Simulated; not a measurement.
input.yaml:

```yaml
crystal:
  lattice:
    - [-1.6889926275, 1.6889926275, 6.640694299]
    - [1.6889926275, -1.6889926275, 6.640694299]
    - [1.6889926275, 1.6889926275, -6.640694299]
  atoms:
    - { symbol: Bi, position: [0.3675870559, 0.3675870559, 0.0] }
    - { symbol: Bi, position: [0.6324129441, 0.6324129441, 0.0] }
    - { symbol: Pd, position: [0.0, 0.0, 0.0] }
basis:
  ecutwfc: 500
  ecutrho_ratio: 4
kpoints:
  mp_grid: { grid: [14, 14, 14] }
hamiltonian:
  xc: r2scan
scf:
  occupations: { method: gaussian, width: 0.05 }
output:
  forces: true
  stress: true
  eigenvalues: true
relax:
  f_tol: 0.01
  max_steps: 40
  cell: { stress_tol: 0.1, fix: [volume] }
```

Launched as:
```sh
dft run input.yaml --threads 4 --pin off --max-ram 7168MiB --backend cpu --events-out ev --progress --plain --runs-dir out
```

The chain of runs began from a cell as deposited in COD, expanded in volume.

The output:

```
Pseudopotentials: kind: paw
Pseudopotential: Bi, paw, valence charge 15, recommended cutoff 500 eV (meta_gga), Bi.paw
Pseudopotential: Pd, paw, valence charge 18, recommended cutoff 500 eV (meta_gga), Pd.paw
Crystal: 3 atoms, lattice volume = 75.776 Å³
Basis set: ecut = 500 eV, 1917 PW (Γ), FFT grids on a1+a3, a2+a3, a3, exchange–correlation on 100×100×216 points (64 copies of the dense FFT grid, shifted against one another)
Bands: 29, of which v1, the nominal top of the filled ones, is band 24 counted from 1 (23 counted from 0)
Symmetry: 16 space group operations
Space group: I4/mmm (ITA 139), of the structure as read, at distance tolerance 4.2e-5 Å
k-points: 244 of 2744
Initial density: superposition of atomic densities (neutral atoms: chi_scale 0, normalization atom), corrected by the library's trained network
Initial wavefunctions: pseudopotential atomic-orbital guess
Functional: x = r2scan, c = r2scan; τ floored in thin density (d = 2e-4 eV/Å³)
```

```
SCF iter   1: F=—  HF=-31808.298193 eV  |F-HF|=—  |Δ(HF+E_count)|=         —  Δρ=7.89e-3  dr2=4.09e-2  dr2_τ=9.35e-3
SCF iter   2: F=—  HF=-31808.313262 eV  |F-HF|=—  |Δ(HF+E_count)|=   1.51e-2  Δρ=4.06e-3  dr2=6.85e-3  dr2_τ=9.15e-4
SCF iter   3: F=—  HF=-31808.313678 eV  |F-HF|=—  |Δ(HF+E_count)|=   4.15e-4  Δρ=1.90e-3  dr2=2.47e-3  dr2_τ=8.74e-5
SCF iter   4: F=—  HF=-31808.313873 eV  |F-HF|=—  |Δ(HF+E_count)|=   1.95e-4  Δρ=4.30e-4  dr2=2.33e-4  dr2_τ=5.13e-6
SCF iter   5: F=—  HF=-31808.313941 eV  |F-HF|=—  |Δ(HF+E_count)|=   6.86e-5  Δρ=1.68e-4  dr2=2.80e-5  dr2_τ=5.95e-7
SCF iter   6: F=—  HF=-31808.313968 eV  |F-HF|=—  |Δ(HF+E_count)|=   2.62e-5  Δρ=4.51e-5  dr2=2.98e-6  dr2_τ=8.67e-8
SCF iter   7: F=—  HF=-31808.313968 eV  |F-HF|=—  |Δ(HF+E_count)|=   5.95e-7  Δρ=1.41e-5  dr2=4.33e-7  dr2_τ=4.31e-9
SCF iter   8: F=-31808.313968 eV  HF=-31808.313968 eV  |F-HF|=1.02e-8  |Δ(HF+E_count)|=   7.57e-8  Δρ=3.48e-6  dr2=2.68e-8  dr2_τ=1.21e-10
SCF 1 converged in 8 iterations: F = -31808.313968 eV  dr2 = 2.68e-8
relax step   1: F+E_penalty+E_count = -31808.31396827 eV  Δ(F+E_penalty+E_count) = +0.000e0 eV  max|allowed force component| = 2.719e-2 eV/Å  Δτ_max = 0.0000 Å  P = +0.176 GPa  Ω = 75.776 Å³  fix = [volume]  reactions: volume +0.176 GPa  (8 SCF iters, dr2 threshold 1.00e-7 eV, accepted)
...
SCF 2 converged in 7 iterations: F = -31808.314025 eV  dr2 = 3.48e-8
SCF 3 converged in 7 iterations: F = -31808.314179 eV  dr2 = 8.12e-9
...
SCF iter   3: F=—  HF=-31808.314177 eV  |F-HF|=—  |Δ(HF+E_count)|=   2.78e-9  Δρ=1.24e-6  dr2=1.58e-9  dr2_τ=1.83e-10
SCF iter   4: F=—  HF=-31808.314177 eV  |F-HF|=—  |Δ(HF+E_count)|=  2.91e-11  Δρ=4.27e-7  dr2=3.00e-10  dr2_τ=1.92e-11
SCF iter   5: F=-31808.314177 eV  HF=-31808.314177 eV  |F-HF|=3.64e-11  |Δ(HF+E_count)|=  2.55e-11  Δρ=1.71e-7  dr2=7.18e-11  dr2_τ=4.45e-12
SCF 4 converged in 5 iterations: F = -31808.314177 eV  dr2 = 7.18e-11
```

```
SCF converged after 5 iterations
Free energy (F): -31808.314177 eV
E sigma→0 (E₀):  -31808.313174 eV
Entropy (-TS):   -0.002006 eV (-0.669 meV/atom)
Fermi energy:    13.767565 eV
--- Per-component energies (eV) ---
  E_band       = -403.070573
  E_kinetic    = 1119.262502
  E_local      = -5718.210601  (includes V_loc(G=0)·N_el)
  E_nonlocal   = 1341.453842
  E_hartree    = 2151.301568
  E_xc         = -442.062938
  E_vxc        = -546.006248  (∫ρ·V_xc dr)
  E_paw        = -25150.737719  (= ΣΔE_a)
  E_vpaw       = -941.217767  (= ΣTr[D̂ρ^β])
  E_aug_tail   = -0.000405  (compensation charges beyond the density's cutoff)
  E_vtau       = 39.045430  (kinetic-family band-sum trace: ∫τ·v_τ [+ j·A + Jᵃ·Aᵃ] dr)
  E_ewald      = -5110.617428
  E_core_change = 1.299008  (= ΣΔE_core)
  E_smearing   = -0.002006  (= −TS)
--- Forces (eV/Å), atoms counted from 1 ---
  atom   1  Bi     0.00000000     0.00000000     0.00193639
  atom   2  Bi     0.00000000     0.00000000    -0.00193639
  atom   3  Pd     0.00000000     0.00000000     0.00000000
--- Stress (GPa, compression-positive) ---
        0.006656       0.000000       0.000000
        0.000000       0.006656       0.000000
        0.000000       0.000000      -0.041342
  P = ⅓ Tr σ = -0.0093 GPa (-0.093 kbar)
--- Band table (eV; the first three rows and the last of 244) ---
  k-point 0: bands = ["-73.3549", "-38.2778", "-38.2738", "-38.2738", "-10.3346", "-10.3311", "-10.2616", "-10.1896", "-10.1342", "-10.1342", "-10.1287", "-10.1287", "-10.0984", "-10.0900", "-0.2044", "1.5823", "7.4155", "9.6880", "10.4318", "10.4318", "10.8354", "11.0382", "15.2038", "16.1686", "16.1686", "17.1870", "17.1870", "18.7189", "20.3944"]
  k-point 1: bands = ["-73.3548", "-38.2776", "-38.2748", "-38.2747", "-10.3189", "-10.3156", "-10.2554", "-10.1831", "-10.1377", "-10.1350", "-10.1349", "-10.1316", "-10.1043", "-10.0968", "-0.0734", "1.6746", "7.5720", "9.7195", "10.3578", "10.4698", "10.8371", "10.9434", "14.8852", "15.3081", "15.7460", "16.5338", "16.8119", "19.7023", "21.4277"]
  k-point 2: bands = ["-73.3545", "-38.2776", "-38.2775", "-38.2770", "-10.2745", "-10.2717", "-10.2385", "-10.1659", "-10.1516", "-10.1477", "-10.1396", "-10.1373", "-10.1214", "-10.1155", "0.3111", "1.9480", "8.0141", "9.8105", "10.1358", "10.5882", "10.6584", "10.8352", "13.8663", "14.1607", "14.7915", "15.3977", "16.7362", "20.9161", "22.5425"]
  k-point 243: bands = ["-73.3549", "-38.2777", "-38.2737", "-38.2737", "-10.3397", "-10.3261", "-10.2635", "-10.1870", "-10.1532", "-10.1532", "-10.1095", "-10.1095", "-10.0952", "-10.0933", "0.4140", "0.6184", "9.0522", "9.6880", "10.4602", "10.4602", "11.0383", "11.0538", "11.9053", "15.4237", "15.4237", "18.4475", "18.4475", "20.1612", "21.4050"]
--- Relaxed structure (3 steps of the walk, 3 accepted, 1 SCFs on fresh bases) ---
  F+E_penalty+E_count = -31808.31417712 eV   max|allowed force component| = 1.936e-3 eV/Å   (the final SCF, on the basis selected at the relaxed cell)
  cell:  # Å, volume = 75.7755 Å³
    - [-1.69066, 1.69066, 6.62760]
    - [1.69066, -1.69066, 6.62760]
    - [1.69066, 1.69066, -6.62760]
  atoms:
    - { symbol: Bi, position: [0.36714, 0.36714, 0.00000] }
    - { symbol: Bi, position: [0.63286, 0.63286, 0.00000] }
    - { symbol: Pd, position: [0.00000, 0.00000, 0.00000] }
```

In short (r²SCAN): energy lowered by 0.1 meV/atom, pressure 0.0 GPa, gap on the mesh zero (metallic).

Run time: 61 s on 4 threads of Arm Neoverse V2, with other jobs on the host, peak memory 0.92 GiB.

Total energies depend on the potentials used, so only differences within one code and one set of settings carry meaning.

These numbers lack spin–orbit coupling.
